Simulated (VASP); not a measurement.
A run of VASP 6.6.1:

INCAR

```
PREC = Accurate ; ENCUT = 520
EDIFF = 1E-6 ; ISMEAR = 0
SIGMA = 0.1 ; LREAL = False
LASPH = True ; NELM = 100
ALGO = Fast ; ISIF = 2
LWAVE = False ; LCHARG = True
GGA = PE ; LELF = True
LVHAR = True ; NBANDS = 36
```

KPOINTS

```
Automatic mesh
0
Gamma
  6 6 6
```

The input POSCAR:

```
Sn3Ge
1.0
   -2.3008850000      2.3008850000      4.8834060000
    2.3008850000     -2.3008850000      4.8834060000
    2.3008850000      2.3008850000     -4.8834060000
Sn Ge
3 1
Direct
    0.7500000000      0.2500000000      0.5000000000
    0.2500000000      0.7500000000      0.5000000000
    0.5000000000      0.5000000000      0.0000000000
    0.0000000000      0.0000000000      0.0000000000
```

Potentials or basis: VASP PAW PBE potentials, release 64 (Sn_d, Ge_d).

Launch:

```sh
$ cat potpaw_PBE.64/Sn_d/POTCAR potpaw_PBE.64/Ge_d/POTCAR > POTCAR
$ mpirun -np 1 vasp_std > vasp.out
```

Hardware: 1 thread of Intel(R) Xeon(R) Platinum 8375C CPU @ 2.90GHz (Ice Lake), on a shared host.

Q: Estimate the wall time of this run.

A: Wall time 3 min on 1 thread of Intel(R) Xeon(R) Platinum 8375C CPU @ 2.90GHz (Ice Lake) (shared host), peak memory 0.36 GiB. Counts: scf iterations 16, k points 30.
